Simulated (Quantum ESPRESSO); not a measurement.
Runs of Quantum ESPRESSO 7.5 on SnS2 (Berndtite-2T). Symmetry: P-3m1, No. 164, trigonal system. The conventional cell has a = 3.639 Å, b = 3.639 Å, c = 5.868 Å, α = 90.00°, β = 90.00°, γ = 120.00°. Sn (site symmetry -3m) is surrounded by 6 S at 2.56 Å. S (site symmetry 3m) is surrounded by 3 Sn at 2.56 Å. 

```csv
cell,k mesh,mesh quality,gap on the mesh (eV)
as given,3 × 3 × 2,coarse,1.81
volume scaled by 0.92,3 × 3 × 2,coarse,2.01
volume scaled by 1.04,3 × 3 × 2,coarse,(a)
volume scaled by 0.96,3 × 3 × 2,coarse,1.91
volume scaled by 1.08,3 × 3 × 2,coarse,1.43
as given,9 × 9 × 6,not flagged,(b)
volume scaled by 0.88,3 × 3 × 2,coarse,2.12
```

Alike in all rows: task single point; level PBEsol; potentials or basis PseudoDojo 0.4.1 SR PBEsol standard; no spin polarisation; cutoff (eV) 980; smearing fixed.

Problem. Estimate the missing entries.

Solution. (a) 1.62; (b) 1.28.

Caveats: some runs use coarse meshes; spin-orbit coupling is left out, which moves the levels of the heavy elements; an odd mesh through Γ misses points on the zone boundary, where band edges often lie.

A k mesh can miss the band edges, and the runs leave out spin-orbit coupling on Sn.

Cost: 7 timed runs behind this (PBEsol single point; inputs of 3 atoms) needed 2.2 to 6.8 min of wall time each (median 2.8 min), on one thread of Arm Neoverse N1 or Arm Neoverse V1. The hosts were shared, so the times are rough.
